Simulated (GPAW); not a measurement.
MgB2:

```
CELL_PARAMETERS angstrom
3.08500 0.00000 0.00000
-1.54250 2.67169 0.00000
0.00000 0.00000 3.52300
ATOMIC_POSITIONS crystal
Mg 0.00000 0.00000 0.00000
B 0.66667 0.33333 0.50000
B 0.33333 0.66667 0.50000
```

| Property | Result |
| --- | --- |
| Program | GPAW 26.7.0 |
| Task | relaxation of cell and atoms |
| Functional | PBEsol |
| Dispersion | D3 |
| Potentials or basis | PAW data sets generated in the run's folder for this functional |
| Cutoff | 800 eV |
| Basis | pw |
| k mesh | 7 × 7 × 6 |
| Occupations | fermi-dirac, width 0.05 eV |
| Spin | no spin polarisation |

At the start: pressure -6.2 GPa; volume 9.68 Å³/atom.

Problem. How do energy, volume and symmetry change on relaxing?

Solution. Over 7 steps the energy falls by 7.6 meV/atom and the volume is 9.29 Å³/atom (-4.0 %); space group P6/mmm (No. 191, to 0.05 Å).

Step by step:
```
step  energy change (eV)  largest force (eV/Å)  pressure (GPa)  volume (Å³)
   1              0.0000                0.0000           -6.23        29.04
   2             -0.0057                0.0000           -5.47        28.88
   3             -0.0225                0.0000            0.10        27.86
   4             -0.0226                0.0000           -0.10        27.89
   5             -0.0227                0.0000           -0.26        27.91
   6             -0.0228                0.0000           -0.29        27.90
   7             -0.0228                0.0000           -0.15        27.87
```

Final structure:
```xyz
3
Lattice="3.0431 0.0000 0.0000 -1.5215 2.6354 0.0000 0.0000 0.0000 3.4746" Properties=species:S:1:pos:R:3 pbc="T T T"
Mg    0.0000    0.0000    0.0000
B     1.5215    0.8785    1.7373
B     0.0000    1.7569    1.7373
```

Caveat: the real-space grid changes only in steps as the cell moves; pairwise dispersion overbinds metals, which lowers pressure and volume.

Cost: the PBEsol+D3 cell relaxation behind this (3 atoms in its input) needed 2.5 min (wall time) on one thread of Intel Xeon at 2.5 GHz (Skylake/Cascade Lake). The host was shared with other jobs.
